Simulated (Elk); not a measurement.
A run of Elk 11.2.3 (patched build) is set up as follows.

Contents of elk.in:

```
tasks
  0
  21

xctype
  100 208 12

rgkmax
  8.0

gmaxvr
  14.0

lmaxapw
  9

lmaxo
  8

nrmtscf
  1.5

nempty
  8

epsengy
  1e-05

maxscl
  80

stype
  3

swidth
  0.001837466

metagga
  .true.

plot1d
  10 80
  0.0 0.0 0.0
  0.5 0.0 0.5
  0.5 0.25 0.75
  0.375 0.375 0.75
  0.0 0.0 0.0
  0.5 0.5 0.5
  0.625 0.25 0.625
  0.5 0.25 0.75
  0.5 0.5 0.5
  0.375 0.375 0.75

sppath
  './'

avec
  0.00000000000 5.52905518174 5.52905518174
  5.52905518174 0.00000000000 5.52905518174
  5.52905518174 5.52905518174 0.00000000000

atoms
  2
  'Hg.in'
  1
  0.0000000000 0.0000000000 0.0000000000   0.000 0.000 0.000
  'S.in'
  1
  0.7500000000 0.7500000000 0.7500000000   0.000 0.000 0.000

ngridk
  8 8 8
```

The input Hg.in:

```
 'Hg'                                       : spsymb
 'mercury'                                  : spname
  -80.0000                                  : spzn
   365653.2015                              : spmass
  0.223607E-06    2.5600    36.5968    700    : rminsp, rmt, rmaxsp, nrmt
  22                                        : nstsp
   1   0   1   2.00000  T                   : nsp, lsp, ksp, occsp, spcore
   2   0   1   2.00000  T
   2   1   1   2.00000  T
   2   1   2   4.00000  T
   3   0   1   2.00000  T
   3   1   1   2.00000  T
   3   1   2   4.00000  T
   3   2   2   4.00000  T
   3   2   3   6.00000  T
   4   0   1   2.00000  T
   4   1   1   2.00000  T
   4   1   2   4.00000  T
   4   2   2   4.00000  T
   4   2   3   6.00000  T
   4   3   3   6.00000  T
   4   3   4   8.00000  T
   5   0   1   2.00000  T
   5   1   1   2.00000  F
   5   1   2   4.00000  F
   5   2   2   4.00000  F
   5   2   3   6.00000  F
   6   0   1   2.00000  F
   1                                        : apword
    0.1500   0  F                           : apwe0, apwdm, apwve
   0                                        : nlx
   5                                        : nlorb
   0   2                                    : lorbl, lorbord
    0.1500   0  F                           : lorbe0, lorbdm, lorbve
    0.1500   1  F
   1   2                                    : lorbl, lorbord
    0.1500   0  F                           : lorbe0, lorbdm, lorbve
    0.1500   1  F
   2   2                                    : lorbl, lorbord
    0.1500   0  F                           : lorbe0, lorbdm, lorbve
    0.1500   1  F
   1   2                                    : lorbl, lorbord
    0.1500   0  F                           : lorbe0, lorbdm, lorbve
   -2.2710   0  T
   2   2                                    : lorbl, lorbord
    0.1500   0  F                           : lorbe0, lorbdm, lorbve
   -0.3442   0  T
```

Contents of S.in:

```
 'S'                                        : spsymb
 'sulphur'                                  : spname
  -16.0000                                  : spzn
   58450.91931                              : spmass
  0.500000E-06    2.0100    35.5775    400    : rminsp, rmt, rmaxsp, nrmt
   7                                        : nstsp
   1   0   1   2.00000  T                   : nsp, lsp, ksp, occsp, spcore
   2   0   1   2.00000  T
   2   1   1   2.00000  T
   2   1   2   4.00000  T
   3   0   1   2.00000  F
   3   1   1   2.00000  F
   3   1   2   2.00000  F
   1                                        : apword
    0.1500   0  F                           : apwe0, apwdm, apwve
   0                                        : nlx
  4    : nlorb
   0   2                                    : lorbl, lorbord
    0.1500   0  F                           : lorbe0, lorbdm, lorbve
    0.1500   1  F
   1   2                                    : lorbl, lorbord
    0.1500   0  F                           : lorbe0, lorbdm, lorbve
    0.1500   1  F
   0   2                                    : lorbl, lorbord
    0.1500   0  F                           : lorbe0, lorbdm, lorbve
   -0.6346   0  T
   2   2
    0.3000   0  F
    0.3000   1  F
```

Potentials or basis: APW+lo.

Launch:

```bash
$ OMP_NUM_THREADS=4 elk
```

Q: Estimate the band gap on the k mesh.

A: 0.76 eV, direct.

Q: Estimate the band gap along the path.

A: 0.76 eV, direct.

Levels at the corners of the path, in eV from the valence-band top:
```tsv
point	band 10	band 11	band 12	band 13	band 14	band 15
Γ	0.00	0.00	0.00	0.76	6.73	6.73
X	-4.47	-2.17	-2.17	3.95	4.41	9.57
W	-4.74	-2.56	-2.14	4.50	6.10	7.69
K	-4.71	-2.62	-1.75	4.10	5.57	9.04
Γ	0.00	0.00	0.00	0.76	6.73	6.73
L	-5.05	-0.91	-0.91	2.57	7.40	7.40
U	-4.71	-2.62	-1.75	4.10	5.57	9.04
W	-4.74	-2.56	-2.14	4.50	6.10	7.69
L	-5.05	-0.91	-0.91	2.57	7.40	7.40
K	-4.71	-2.62	-1.75	4.10	5.57	9.04
```

Caveat: this is a model potential without an energy functional, so only levels have meaning; spin-orbit coupling is left out, which moves the levels of the heavy elements; some core charge leaks from the spheres.

Run time: the TB-mBJ band structure behind this (2 atoms in its input) needed 2.7 min (wall time) on 4 threads of Intel Xeon Platinum 8488C (Sapphire Rapids). The host was shared with other jobs.
